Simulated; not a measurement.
# Ga2O3: an elastic constant from a strain scan

Theory: DFT r2SCAN, scalar-relativistic, plane waves, PAW. Settings: plane waves to 500 eV, k-mesh 6×6×6 (Γ-centred), Gaussian smearing 0.05 eV. No spin polarisation. Energies are free energies at this smearing, counted from the undisturbed cell; pressure is positive in compression.

The starting cell (relaxed at this level; this form isn't the usual structure):

```
Ga O
1.0
     2.49230    1.43893    4.48067
    -2.49230    1.43893    4.48067
     0.00000   -2.87786    4.48067
Ga O
4 6
Direct
  0.35540 0.35540 0.35540
  0.14460 0.14460 0.14460
  0.64460 0.64460 0.64460
  0.85540 0.85540 0.85540
  0.55363 0.94637 0.25000
  0.25000 0.55363 0.94637
  0.94637 0.25000 0.55363
  0.44637 0.05363 0.75000
  0.75000 0.44637 0.05363
  0.05363 0.75000 0.44637
```

The cell is strained by ε times the Voigt pattern (0, 0, 0, 1, 0, 0) (xx, yy, zz, yz, xz, xy; engineering shear) with fractional coordinates fixed. The cell holds 10 atoms in V0 = 96.41 Å³. The stress column is τ = (1/V0) dE/dε, got from the stress tensor σ (compression positive) at each point as −det(1 + εP) σ : P(1 + εP)⁻¹, with P the pattern as a tensor.

```
      ε  ΔE (meV/atom)  τ (GPa)
-0.0450          6.585   -4.902
-0.0300          2.913   -3.241
-0.0150          0.726   -1.610
 0.0000          0.000    0.000
 0.0150          0.720    1.596
 0.0300          2.878    3.185
 0.0450          6.473    4.775
 0.0525          8.809    5.573
 0.0600              ?        ?
```

Q: Which combination of elastic constants does this scan measure, and how large is it?

A: For small ε, τ = τ0 + Kε with K = pᵀCp, which for this pattern is C44 in the Cartesian frame shown. The parabola through τ at ε = -0.0150, 0 and 0.0150 has slope K = 107 GPa at zero. The energies per cell, E = NΔE, of the same two points give K = 2[E(ε₊)/ε₊ − E(ε₋)/ε₋]/[(ε₊ − ε₋)V0] = 107 GPa, in agreement. These are clamped-ion values.

Q: Predict the withheld row at ε = 0.0600 from the harmonic law, and compare.

A: ΔE = V0(τ0 ε + Kε²/2)/N = 11.574 meV/atom and τ = 6.41 GPa. The calculation gives 11.504 meV/atom and 6.37 GPa, a miss of 0.6 % of the harmonic energy, so the harmonic law still holds here.

Forces appear on the atoms along this scan, and letting them relax would lower the energy and soften the response.

Time and hardware: 10 of the runs behind this (r2SCAN single point; inputs of 10 atoms) took 8.3 to 19 s of wall time each (median 16 s), on 2 threads of virtual AMD Turin (Zen 5). Launch command: `dft run input.yaml --threads 2 --pin off --max-ram 5120MiB --backend cpu --events-out ev --progress --plain --runs-dir out`. The hosts were shared, and the program was a development build.
